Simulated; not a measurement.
A run of the program is set up as follows.

input.yaml

```yaml
crystal:
  lattice:
    - [3.8517263772, 0.0, 0.0]
    - [-1.9258631886, 3.3356928911, 0.0]
    - [0.0, 0.0, 7.125747]
  atoms:
    - { symbol: Sr, position: [0.0, 0.0, 0.0] }
    - { symbol: Mn, position: [0.3333333333, 0.6666666667, 0.612226], spin: 4.0 }
    - { symbol: Mn, position: [0.6666666667, 0.3333333333, 0.387774], spin: 4.0 }
    - { symbol: P, position: [0.3333333333, 0.6666666667, 0.294059] }
    - { symbol: P, position: [0.6666666667, 0.3333333333, 0.705941] }
hamiltonian:
  xc: pbe
  pseudopotentials: { kind: paw }
magnetization:
  spin_polarized: true
kpoints:
  mp_grid: { grid: [8, 8, 4] }
scf:
  occupations: { method: gaussian, width: 0.012 }
output:
  forces: true
  stress: true
  eigenvalues: true
```

Potentials or basis: built-in PAW.

Run with:

```console
$ dft run input.yaml --threads 2 --pin off --max-ram 5632MiB --backend cpu --events-out ev --progress --plain --runs-dir out
```

**Question.** Predict the site moments.

**Answer.** Sr +0.00; Mn +1.99; P -0.09 μB.

**Question.** What does it give for the absolute moment?

**Answer.** 4.74 μB per cell.

**Question.** Predict the net moment.

**Answer.** 4.18 μB per cell.

**Question.** Predict the band gap on the k mesh.

**Answer.** None (metal or under the smearing width).

Forces on the atoms (eV/Å):
```
Sr   0.000  0.000  0.000
Mn   0.000  0.000 -0.077
Mn   0.000  0.000  0.077
P    0.000  0.000 -0.004
P    0.000  0.000  0.004
```

Caveat: only a ferromagnetic start was run, and an antiferromagnetic order may lie lower in energy.

**Experimental background.**

“First-order transitions at the Neel temperatures of trigonal SrMn2P2 and CaMn2P2 single crystals containing corrugated-honeycomb Mn sublattices”, 2021, arxiv:2105.02394 reports, for a bulk crystal of SrMn2P2: band gap 0.124 ± 0.003 eV (from transport).

A measured gap of SrMn2P2 is 0.124 eV (from transport; “First-order transitions at the Neel temperatures of trigonal SrMn2P2 and CaMn2P2 single crystals containing corrugated-honeycomb Mn sublattices”, 2021, arxiv:2105.02394); the calculated 0.00 eV misses it by -0.12 eV. Spin-orbit coupling on Sr is left out. The value is that of PBE on a finite k mesh, which can miss the band edges, without temperature or zero-point motion. Semilocal functionals fall short of measured gaps as a rule. The run's magnetic order (collinear spin, ferromagnetic start) needn't be the measured crystal's. The cell is a database's relaxed one, not the measured one, which moves gaps too.

The PBE single point behind this (5 atoms in its input) took 12 s on 2 threads of Intel Xeon Platinum 8259CL (Skylake/Cascade Lake), with a peak memory of 0.56 GiB. The host was shared, so the time is rough. The program was a development build.
